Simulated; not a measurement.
# Property card for Zr$_{2}$O

These are results of DFT r2SCAN, scalar-relativistic, plane waves, PAW, not measurements.

Plane waves to 500 eV, a k mesh through Γ of 6×6×4 on the computed 18-atom cell and Gaussian smearing (0.10 eV); no spin polarisation.

The structure is relaxed at this level of theory with its symmetry kept. Whether it is the stable form of this composition wasn't checked.

It takes space group P312 (No. 149, trigonal). Conventional cell: a = 5.653 Å, b = 5.653 Å, c = 10.420 Å, α = 90.00°, β = 90.00°, γ = 120.00°. Zr (site symmetry 1) has 3 O at 2.29 to 2.30 Å as nearest neighbours. Zr (site symmetry 1) has 3 O at 2.24 to 2.30 Å as nearest neighbours. Around O (site symmetry 3) lie 6 Zr at 2.24 to 2.29 Å. Around O (site symmetry 32) lie 6 Zr at 2.29 Å. O (site symmetry 32) has 6 Zr at 2.29 Å as nearest neighbours. Around O (site symmetry 32) lie 6 Zr at 2.30 Å. O (site symmetry 32) is surrounded by 6 Zr at 2.30 Å.

| Item | Value |
| --- | --- |
| Volume per atom | 108.1 bohr³ |
| Formation energy from the elements' standard states (uncorrected) | -1.966 eV/atom |
| Generalised Kohn–Sham band gap | none (metal) |
| Density of states at the Fermi level | 7.46 states/eV per cell |
| Löwdin character within 0.5 eV of the Fermi level | Zr 4d 87 % |
| Bulk modulus | 163 GPa |
| Its pressure derivative | 4.1 |

Cost: 9 runs of about 68 core-minutes in all, on Oxide Virtual Turin-like Processor (Zen 5) (shared hosts).